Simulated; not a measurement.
# Which way does SnS2 + ZrSe2 ⇌ SnSe2 + ZrS2 run?

Plane-wave DFT with scalar-relativistic PAW potentials, cutoff 420 eV, Γ-centred meshes chosen by cell and gap, Gaussian smearing with energies taken to zero width. Every cell was relaxed (cell and atoms) in a run of its own, within the symmetry of its start. Functional: PBE.

Total energies hold large constants for each element; a whole number of eV per atom of each element is taken off below, which cancels in a balanced reaction.

| compound | lowest structure computed | structures tried | V (Å³/atom) | gap on mesh (eV) | E (eV per formula unit, common shift removed) |
| --- | --- | --- | --- | --- | --- |
| SnS2 | P6_3mc | 9 | 27.64 | 1.51 | -1.4851 |
| ZrSe2 | P-3m1 | 7 | 28.60 | 0.41 | -4.0747 |
| SnSe2 | P-3m1 | 6 | 30.17 | 0.70 | -1.3974 |
| ZrS2 | P-3m1 | 6 | 26.49 | 1.14 | -4.6537 |

Problem. Work out the reaction energy at 0 K.

Solution. ΔE = E(SnSe2) + E(ZrS2) − E(SnS2) − E(ZrSe2) = -0.491 eV, or -47 kJ per mole of reaction (-82 meV/atom). The right side is lower: Sn takes Se and Zr takes S. All four are computed as solids; where they are solids at ordinary conditions entropy changes little. A lower structure that wasn't tried would shift the value, and mixed crystals may lie lower than either side. This functional puts SnS2 lowest in P6_3mc, which isn't its usual phase at room temperature.

Each cell of SnS2, SnSe2, ZrS2, ZrSe2 holds layers, and where no dispersion correction was added their binding is poorly described.

Timing: 4 timed runs behind this (PBE cell relaxation; inputs of 3 to 6 atoms) took 1.4 to 65 s of wall time each, on 1 to 4 threads of various AMD EPYC, Arm Neoverse and Intel Xeon processors. Launch command of the longest: `dft run input.yaml --threads 2 --pin off --max-ram 5120MiB --backend cpu --events-out ev --progress --plain --runs-dir out`. The hosts were shared, so the times are rough. The program was a development build.
